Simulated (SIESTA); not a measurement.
## CuPd under changes of volume

One of the cells (13.961 Å³/atom); the others are scaled copies at fixed shape and fractional positions:

```
Pd Cu
1.0
     1.51733   -2.19697    0.00000
     1.51733    2.19697    0.00000
     0.00000    0.00000    4.18800
Pd Cu
1 1
Direct
  0.50000 0.50000 0.50000
  0.00000 0.00000 0.00000
```

The cell comes from a database or a generator and needn't be the stable form of this composition.

| Quantity | Value |
| --- | --- |
| Program | SIESTA 5.4.2 |
| Functional | LDA |
| Potentials or basis | PseudoDojo 0.4 standard (LDA files) |
| Basis | DZP (energy shift 0.003 Ry; two zetas on semicore shells) |
| Grid cutoff | 800 Ry |
| Energy shift | 0.003 Ry |
| k mesh | 11 × 11 × 7 |
| Occupations | fermi-dirac, width 0.05 eV |
| Spin | no spin polarisation |

| volume (Å³/atom) | energy over the lowest point (meV/atom) | pressure (GPa) |
| --- | --- | --- |
| 13.123 | 0.00 | -4.2 |
| 13.402 | 10.51 | -7.8 |
| 13.682 | 26.86 | -10.9 |
| 13.961 | 48.26 | -13.6 |
| 14.240 | 74.06 | -15.9 |
| 14.519 | 103.67 | -18.0 |
| 14.798 | ? | ? |

**Question.** What does the run at 14.798 Å³/atom give?

**Answer.** Energy over the lowest point 136.59 meV/atom; pressure -19.7 GPa.

Worked out: A Birch-Murnaghan fit of order 3 (a polynomial in V^(-2/3)) to the other rows has its minimum at 12.84 Å³/atom, just outside them, with B0 = V·E''(V) = 202 GPa and B' = 5.3 at fixed shape and positions, which overstates the stiffness. It gives 136.61 meV/atom at 14.798 Å³/atom, against the run's 136.59, and -dE/dV = -19.8 GPa, against -19.7.

Energies are extrapolated to zero smearing.

Caveats: short orbitals over semicore shells can move pressures by several GPa; the basis of atomic orbitals isn't converged, which shifts pressures, moduli and gaps.

Cost: 6 timed runs behind this (LDA single point; inputs of 2 atoms) took 63 to 68 s of wall time each (median 65 s), on one thread of Arm Neoverse V2. Launch command of the longest: `siesta CuPd.fdf > CuPd.out 2>&1`. The hosts were shared, so the times are rough.
